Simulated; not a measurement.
Runs of the program on EuMn2P2. The structure is trigonal, space group P-3m1 (No. 164). Conventional cell: a = 4.143 Å, b = 4.143 Å, c = 7.034 Å, α = 90.00°, β = 90.00°, γ = 120.00°. Eu (site symmetry -3m) is surrounded by 6 P at 3.01 Å. Mn (site symmetry 3m) is surrounded by 4 P at 2.53 to 2.54 Å. P (site symmetry 3m) has 4 Mn at 2.53 to 2.54 Å as nearest neighbours.

| spin | k mesh | gap on the mesh (eV) | pressure (GPa) | moment (μB) | largest force (eV/Å) |
| --- | --- | --- | --- | --- | --- |
| collinear, random start | 8 × 8 × 4 | none | -9.8 | 6.86 | 1.10 |
| collinear, ferrimagnetic start | 8 × 8 × 4 | none | -9.8 | 6.86 | 1.10 |
| collinear, antiferromagnetic start | 8 × 8 × 4 | none | -9.8 | 6.86 | 1.10 |
| off | 8 × 8 × 4 | none | (a) | - | 2.06 |
| non-collinear, random start | 6 × 6 × 3 | none | -9.8 | 6.65 | 1.08 |

Alike in all rows: task single point; level PBEsol; potentials or basis built-in PAW; cell as given; cutoff (eV) 420; smearing fermi-dirac 0.05 eV.

**Question.** Estimate the missing entries.

**Answer.** (a) -25.1.

Caveats: without U or exact exchange the f levels are misplaced, which can close gaps and shift moments and volumes; the PAW data sets come from PBE, with cores solved anew for the run's functional, which leaves a small shift of forces and pressure; forces of over 1 eV/Å show positions far from the minimum, so gaps and moduli don't describe the material at rest; spin-orbit coupling is left out, which moves the levels of the heavy elements (some runs); the starting moments weren't kept (some runs).

A k mesh can miss the band edges, and the runs leave out spin-orbit coupling on Eu.

A gap of «none» marks a metal or a gap under the smearing width.

Run times: 5 timed runs behind this (PBEsol single point; inputs of 5 atoms) took 6.1 s to 9.6 min of wall time each (median 35 s), on 2 threads of Arm Neoverse V1. Launch command: `dft run input.yaml --threads 2 --pin off --max-ram 5632MiB --backend cpu --events-out ev --progress --plain --runs-dir out`. The hosts were shared, and the program was a development build.
